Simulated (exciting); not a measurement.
Input of an exciting sodium run:

File input.xml:

```xml
<input>
  <title>TePd</title>
  <structure speciespath="./" tshift="false">
    <crystal scale="1">
      <basevect>7.846331842059 0.000000000000 0.000000000000</basevect>
      <basevect>-3.923165921029 6.795122701834 0.000000000000</basevect>
      <basevect>0.000000000000 0.000000000000 10.718337606265</basevect>
    </crystal>
    <species speciesfile="Te.xml" rmt="2.3">
      <atom coord="0.666666666700 0.333333333300 0.750000000000"/>
      <atom coord="0.333333333300 0.666666666700 0.250000000000"/>
    </species>
    <species speciesfile="Pd.xml" rmt="2.3">
      <atom coord="0.000000000000 0.000000000000 0.500000000000"/>
      <atom coord="0.000000000000 0.000000000000 0.000000000000"/>
    </species>
  </structure>
  <groundstate do="fromscratch" ngridk="7 7 5" rgkmax="9" gmaxvr="14" lmaxapw="10" lmaxmat="10" lmaxvr="8" xctype="GGA_PBE" stype="Gaussian" swidth="0.00040424" nempty="22" ValenceRelativity="iora*" epsengy="1e-05" epspot="1e-05" maxscl="60" tforce="true" outputlevel="normal"/>
</input>
```

Potentials or basis: all-electron LAPW+lo, shipped species files, valence relativity iora*.

The run is started by

```sh
$ OMP_NUM_THREADS=1 exciting_smp
```

Predict the band gap on the k mesh.

none (metal or under the smearing width).

Spin-orbit coupling is left out, which matters for the levels of Te.

Cost: the PBE single point behind this (4 atoms in its input) needed 8.2 min of wall time on one thread of Arm Neoverse V1. The host was shared, so the time is rough.
